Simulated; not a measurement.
A surface is cut from this relaxed crystal of WN$_{2}$:

```
CELL_PARAMETERS angstrom
1.49599 0.86371 5.15549
-1.49599 0.86371 5.15549
0.00000 -1.72742 5.15549
ATOMIC_POSITIONS crystal
W 0.00000 0.00000 0.00000
N 0.26628 0.26628 0.26628
N 0.73372 0.73372 0.73372
```

Miller indices refer to the conventional cell of R-3m (No. 166), a = 2.992 Å, b = 2.992 Å, c = 15.466 Å, α = 90.00°, β = 90.00°, γ = 120.00°. The bulk's gap is 0.18 eV.

The (012) slab of 10 planes, 11.1 Å thick with 15 Å of vacuum as cut; outer planes W (top) and N (bottom).

These are results of DFT PBEsol, scalar-relativistic, plane waves, PAW, not measurements. Settings: cutoff 420 eV, Γ-centred mesh 12×7×1 on the computed 15-atom cell, Gaussian smearing of 0.05 eV; no spin polarisation. The cell repeats along c with a dipole correction in the vacuum.

Results for the unrelaxed slab:

```yaml
Surface_energy_mean_of_both_faces: 4.68 J/m²
Gap_of_the_slab_on_the_mesh: none (metal or semimetal)
Work_function: 4.49 eV (top), 7.98 eV (bottom)
Bulk_valence_band_top_under_the_vacuum_level: 4.65 eV (top), 8.14 eV (bottom)
Bulk_conduction_band_bottom_under_the_vacuum_level: 4.47 eV (top), 7.96 eV (bottom)
Dipole_of_the_slab_along_+c_per_cell: 0.31 e·Å
```

Slabs this thin can still miss converged surface energies by a few hundredths of a J/m² and work functions by about a tenth of an eV.

Spin-orbit coupling is left out, which matters for the bands of heavy elements. Gaps are read on the k points sampled, so a band crossing between them can be missed.

γ = (E_slab − N·E_bulk)/2A = 9.509 eV / (2 × 16.27 Å²) = 292.3 meV/Å² = 4.68 J/m², with N = 15 atoms. The cut crosses 3 bonds a cell (neighbours within 10 % of the shortest distances), so each costs 3.17 eV on this count. The faces differ by 3.50 eV because the slab carries a dipole: a dipole layer of p per area A shifts the vacuum level by e·p/(ε0·A) = 180.95 V·Å × 0.3143 e·Å / 16.27 Å² = 3.50 eV.

The (012) cut is costly because it runs across the layers of this crystal and severs W–N bonds, whereas a basal cut between facing nitrogen sheets would leave them intact. The 3.17 eV per bond is a cleavage average that also contains electrostatic and electronic rearrangement, not a W–N bond energy.

The two work functions follow from the terminations. Electron-rich nitrogen facing outward raises the vacuum level at the bottom, while exposed, electron-poor tungsten lowers it at the top. In the formal ionic limit, W(VI) and nitride planes alternate as a polar stack, which needs compensating charge at its faces. With a bulk gap of only 0.18 eV, electron transfer between the faces is easy, so the slab's metallic character probably reflects partly filled W 5d and N 2p surface states rather than a metallic interior. The 3.50 eV difference is therefore a property of this pair of terminations, not of bulk WN₂, and the mean surface energy cannot show which of the two faces is the more stable.

Wall times, where recorded: PBEsol cell relaxation (3 atoms), 8.6 s; PBEsol single point (2 runs, 3 to 15 atoms), 4.9 to 33 s each. They ran on 4 threads of Intel Xeon Platinum 8259CL (Skylake/Cascade Lake). Launch command: `dft run input.yaml --threads 4 --pin off --max-ram 9216MiB --backend cpu --events-out ev --progress --plain --runs-dir out`. Each time covers all that its run computed. The hosts were shared with other jobs. The program was a development build.
